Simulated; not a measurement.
Runs of the program on CaF2. It takes space group P4/mmm (No. 123, tetragonal). Conventional cell: a = 3.750 Å, b = 3.750 Å, c = 3.023 Å, α = 90.00°, β = 90.00°, γ = 90.00°. Ca (site symmetry 4/mmm) has 8 F at 2.41 Å as nearest neighbours. F (site symmetry mmm) is surrounded by 4 Ca at 2.41 Å and 4 F at 2.65 Å. The cell comes from a database or a generator and needn't be the stable form of this composition.

```tsv
task	level	cutoff (eV)	gap on the mesh (eV)	pressure (GPa)	V0 of scaled cells (Å³/atom)	B0 (GPa)
band structure	PBEsol	232	5.10	-3.9	-	-
band structure	r2SCAN	232	(b)	-3.4	-	-
equation of state	r2SCAN	-	-	-	13.58	(a)
band structure	LDA	231	(c)	-8.1	-	-
equation of state	PBEsol	-	-	-	13.45	84
```

Alike in all rows: potentials or basis all-electron LAPW, scalar-relativistic; no spin polarisation; cell as given; k mesh 7 × 7 × 9; smearing fermi-dirac 0.05 eV; basis error allowed 0.002 eV/atom.

Problem. Fill in the values left out.

Solution. (a) 87; (b) 5.87; (c) 4.96.

Caveats: the cell was scaled at fixed shape and fractional positions, which overstates the stiffness of a crystal with free parameters, most of all of layers and chains (some runs).

A k mesh can miss the band edges.

Wall-clock times with 3 atoms in the input: LDA band structure, 6.3 s; PBEsol band structure, 6.5 s; r2SCAN band structure, 8.3 s; PBEsol equation of state, 39 s; r2SCAN equation of state, 47 s. They ran on 2 threads of Arm Neoverse V1 or Arm Neoverse V2. Each time covers all that its run computed. The hosts were shared, and the program was a development build.
